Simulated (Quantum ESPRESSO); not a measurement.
The system is ThS.

```
Th S
1.0
     0.00000    2.84100    2.84100
     2.84100    0.00000    2.84100
     2.84100    2.84100    0.00000
Th S
1 1
Direct
  0.00000 0.00000 0.00000
  0.50000 0.50000 0.50000
```

- Program: Quantum ESPRESSO 7.5
- Task: single point
- Functional: PBE
- Potentials or basis: unnamed-code NC SR PBE actinides with PseudoDojo
- Cutoff: 952 eV
- Density cutoff: 3810 eV
- k mesh: 8 × 8 × 8
- Occupations: fermi-dirac, width 0.05 eV
- Spin: no spin polarisation

On this cell: pressure 2.4 GPa; largest force zero by symmetry; band gap on the k mesh none (metal or under the smearing width).

The same run follows on a disturbed copy (atoms moved at random, drawn with an rms of 0.05 Å):

```xyz
2
Lattice="0.0000 2.8410 2.8410 2.8410 0.0000 2.8410 2.8410 2.8410 0.0000" Properties=species:S:1:pos:R:3 pbc="T T T"
Th   -0.0216   -0.0645    0.0067
S     2.8125    2.8644    2.8624
```

What does the disturbed cell give?

The energy (extrapolated to zero smearing) moves by +17.0 meV/atom; pressure 2.8 GPa; largest force 0.768 eV/Å; band gap on the k mesh none (metal or under the smearing width).

Forces in eV/Å, atoms in the order of the input:
```
Th  -0.058  0.755  0.124
S    0.058 -0.755 -0.124
```

Stress tensor (GPa, compression positive):
```
 2.50  0.04  0.01
 0.04  3.45 -0.08
 0.01 -0.08  2.52
```

Caveats: spin-orbit coupling is left out, which moves the levels of the heavy elements.

Time and hardware: of two timed runs behind this (PBE single point; inputs of 2 atoms), the shorter needed 87 s of wall time and the longer 12 min, on 2 threads of Arm Neoverse V1. Launch command of the longer: `OMP_NUM_THREADS=2 pw.x -in pw.in > pw.out`. The hosts were shared, so the times are rough.
